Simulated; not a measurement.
**TaSb2 (C2/m): zero-pressure volume and bulk modulus with r²SCAN + D3(BJ)-ATM**

The task here is to estimate one member of a computed series from the others.

Method: DFT r²SCAN + D3(BJ)-ATM, scalar-relativistic, plane waves, PAW.

1 further run of the same task is left out (set aside as unsound or not needed). Runs told in other sessions of the task aren't counted.

### The starting structure

It takes space group C2/m (No. 12, monoclinic). The conventional cell has a = 10.321 Å, b = 3.680 Å, c = 8.361 Å, α = 90.00°, β = 120.52°, γ = 90.00°. Sb (site symmetry m) has 3 Sb at 2.81 to 3.06 Å and 3 Ta at 2.86 to 2.91 Å in its first shell of neighbours. Around Sb (site symmetry m) lie 5 Ta at 2.93 to 3.00 Å and 3 Sb at 3.32 to 3.34 Å. Ta (site symmetry m) is surrounded by 8 Sb at 2.86 to 3.00 Å and 1 Ta at 3.10 Å.

As a file:

```cif
data_structure
_symmetry_space_group_name_H-M 'C2/m'
_symmetry_Int_Tables_number 12
_cell_length_a 10.3207
_cell_length_b 3.6798
_cell_length_c 8.3612
_cell_angle_alpha 90.000
_cell_angle_beta 120.520
_cell_angle_gamma 90.000
_cell_volume 273.54
loop_
_atom_site_label
_atom_site_type_symbol
_atom_site_symmetry_multiplicity
_atom_site_Wyckoff_symbol
_atom_site_fract_x
_atom_site_fract_y
_atom_site_fract_z
_atom_site_occupancy
Sb1 Sb 4 i 0.14808 0.00000 0.53461 1
Sb2 Sb 4 i 0.90499 0.50000 0.11303 1
Ta1 Ta 4 i 0.34953 0.50000 0.81174 1
```

An earlier run on this cell at PBE gave 0.97 GPa at 22.795 Å³/atom (8×8×4 mesh), no gap.

Set-up of the first run:

input.yaml

```yaml
crystal:
  lattice:
    - [5.1603469992, -1.8398808704, 0.0065193458]
    - [5.1603469992, 1.8398808704, 0.0065193458]
    - [-4.2552982119, 0.0, 7.1973676784]
  atoms:
    - { symbol: Sb, position: [0.1480818211, 0.1480818211, 0.5346073575] }
    - { symbol: Sb, position: [0.8519181789, 0.8519181789, 0.4653926425] }
    - { symbol: Sb, position: [0.4049933108, 0.4049933108, 0.1130307447] }
    - { symbol: Sb, position: [0.5950066892, 0.5950066892, 0.8869692553] }
    - { symbol: Ta, position: [0.8495281514, 0.8495281514, 0.8117367151] }
    - { symbol: Ta, position: [0.1504718486, 0.1504718486, 0.1882632849] }
basis:
  ecutwfc: 500
  ecutrho_ratio: 4
kpoints:
  mp_grid: { grid: [8, 8, 4] }
hamiltonian:
  xc: r2scan
  dispersion: d3bjatm
scf:
  occupations: { method: gaussian, width: 0.05 }
output:
  forces: true
  stress: true
  eigenvalues: true
relax:
  f_tol: 0.02
  max_steps: 40
  cell: { stress_tol: 0.2, fix: [volume] }
```

Launch:

```sh
dft run input.yaml --threads 4 --pin off --max-ram 8192MiB --backend cpu --events-out ev --progress --plain --runs-dir out
```

Steps of the session up to this table: At the given cell; Stepping to 22.543 Å³/atom; Stepping to 22.451 Å³/atom; Volume × 0.98 of the new zero; Volume × 1.02 of the new zero; Volume × 0.96 of the new zero; Volume × 1.04 of the new zero.

One of the session's tables, all rows but one given; the rest of the session is left out.

It belongs to the step «Energy and pressure against volume». 

```
volume (Å³/atom)  energy (meV/atom)  pressure (GPa)
          21.553              13.49            5.00
          22.002                  ?               ?
          22.451               0.00           -0.01
          22.900               3.04           -2.13
          23.349              11.69           -4.02
```

Q: Estimate the row for volume (Å³/atom) = 22.002 from the others.

Worked estimate for «energy (meV/atom)». A straight line through the neighbours (21.553, 13.49) and (22.451, 0.00) gives 13.49 + (0.00 − 13.49) × (22.002 − 21.553) / (22.451 − 21.553) = 6.75; a parabola fitted to 3 rows on both sides gives 3.48.

The run gave: energy (meV/atom): 3.24; pressure (GPa): 2.36. In «energy (meV/atom)» the line misses by +3.51 and the parabola by +0.24.

Run times: 8 of the runs behind this (inputs of 6 atoms) took 35 to 82 s of wall time each (median 73 s), on 4 threads of Arm Neoverse V1. Of these: PBE fixed-volume relaxation, 35 s. The hosts were shared with other jobs. The program was a development build.
